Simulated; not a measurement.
# LDA, PBE, PBEsol and r²SCAN on TaC

```
Ta C
1.0
     0.00000    2.22700    2.22700
     2.22700    0.00000    2.22700
     2.22700    2.22700    0.00000
Ta C
1 1
Direct
  0.00000 0.00000 0.00000
  0.50000 0.50000 0.50000
```

Atom numbers follow the list: Ta1, C2.

The cell is COD entry 9008731, as deposited and not checked against the literature; nothing was relaxed.

Spin polarisation is left out, and whether a magnetic state lies lower isn't shown here.

Spin–orbit coupling is left out, though it moves levels of the heavy atoms by tenths of an eV or more.

One fixed cell is solved with several functionals by all-electron LAPW, scalar-relativistically. A positive pressure means that the functional wants a larger cell.

Numerical set-up: a Γ-centred 16×16×16 k mesh, Fermi–Dirac smearing of 0.05 eV, basis error target 1 meV/atom, no spin polarisation.

Problem. Order the settings by the pressure that they give at this fixed cell, lowest first.
A. PBEsol
B. PBE
C. r²SCAN
D. LDA

Solution. D (-9.40 GPa), A (-3.40 GPa), C (1.75 GPa), B (4.76 GPa).

| setting | P (GPa) | lowest level at Γ above −25 eV, from the valence-band top or, without a gap, the Fermi level (eV) |
| --- | --- | --- |
| PBE | 4.76 | -20.53 |
| LDA | -9.40 | -20.49 |
| PBEsol | -3.40 | -20.46 |
| r²SCAN | 1.75 | -21.08 |

Timing: 4 timed runs behind this (inputs of 2 atoms) needed 29 to 39 s of wall time each, on one thread (processor not recorded). The program was a development build.
